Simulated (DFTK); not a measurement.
Crystal: PbO (Litharge).

```
Pb O
1.0
     3.99000    0.00000    0.00000
     0.00000    3.99000    0.00000
     0.00000    0.00000    5.01000
Pb O
2 2
Cartesian
  1.9950 0.0000 3.8076
  0.0000 1.9950 1.2024
  1.9950 1.9950 0.0000
  0.0000 0.0000 0.0000
```

Base run:

| Property | Result |
| --- | --- |
| Program | DFTK 0.8.2 |
| Functional | BLYP |
| Potentials or basis | SG15 1.2 (PBE) |
| Cutoff | 1225 eV |
| k mesh | 5 × 5 × 4 |
| Occupations | fermi-dirac, width 0.05 eV |
| Spin | no spin polarisation |

Its results: pressure 6.7 GPa; largest force 0.244 eV/Å.

Task: After a change of settings the same cell gave: pressure -0.5 GPa; largest force 0.264 eV/Å. Which change was it?
A. functional from BLYP to PBEsol
B. functional from BLYP to LDA
C. functional from BLYP to RPBE
D. functional from BLYP to AM05

Result: A.

PBEsol binds more tightly than BLYP, so the same cell stands under less pressure.

Caveats: the potentials were made for another functional, which shifts forces and pressure.

Timing: 9 timed runs behind this (inputs of 4 atoms) needed 3.3 to 8.8 min of wall time each (median 3.6 min), on one thread of Intel Xeon 6975P-C (Granite Rapids). Among them: LDA band structure, 3.4 min; PBEsol band structure, 3.8 min. This isn't a like-for-like benchmark. The hosts were shared, so the times are rough.
